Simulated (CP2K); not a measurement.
CdAu under changes of volume

One of the cells (18.297 Å³/atom); the others are scaled copies at fixed shape and fractional positions:

```
CELL_PARAMETERS angstrom
3.32000 0.00000 0.00000
0.00000 3.32000 0.00000
0.00000 0.00000 3.32000
ATOMIC_POSITIONS crystal
Au 0.00000 0.00000 0.00000
Cd 0.50000 0.50000 0.50000
```

* Program: CP2K 2026.2
* Functional: PBE
* Potentials or basis: POTENTIAL_UZH Au GTH-PBE-q11, Cd GTH-PBE-q12; TZVP-MOLOPT-PBE-GTH basis
* Density cutoff: 6803 eV
* k mesh: 8 × 8 × 8
* Occupations: fermi-dirac, width 0.05 eV
* Spin: no spin polarisation

```csv
volume (Å³/atom),energy over the lowest point (meV/atom),pressure (GPa)
17.199,?,?
17.565,87.33,15.0
17.931,56.95,11.6
18.297,33.82,8.6
18.663,17.09,6.0
19.029,6.04,3.7
19.395,0.00,1.6
```

Q: What does the run at 17.199 Å³/atom give?

A: Energy over the lowest point 125.91 meV/atom; pressure 18.8 GPa.

Worked out: A Birch-Murnaghan fit of order 3 (a polynomial in V^(-2/3)) to the other rows has its minimum at 19.72 Å³/atom, just outside them, with B0 = V·E''(V) = 94 GPa and B' = 5.6. It gives 125.90 meV/atom at 17.199 Å³/atom, against the run's 125.91, and -dE/dV = 18.8 GPa, against 18.8.

Energies are extrapolated to zero smearing.

Caveats: with these potentials and basis sets, volumes of gold and of layered tellurides can stand 1.5 % and more from those of plane-wave programs; the basis of atomic orbitals isn't converged, which shifts pressures, moduli and gaps.

Timing: 7 timed runs behind this (PBE single point; inputs of 2 atoms) took 43 to 71 s of wall time each (median 55 s), on one thread of Arm Neoverse V2. Launch command: `OMP_NUM_THREADS=1 cp2k.psmp -i cdau_eos.inp -o cdau_eos.out`. The hosts were shared with other jobs.
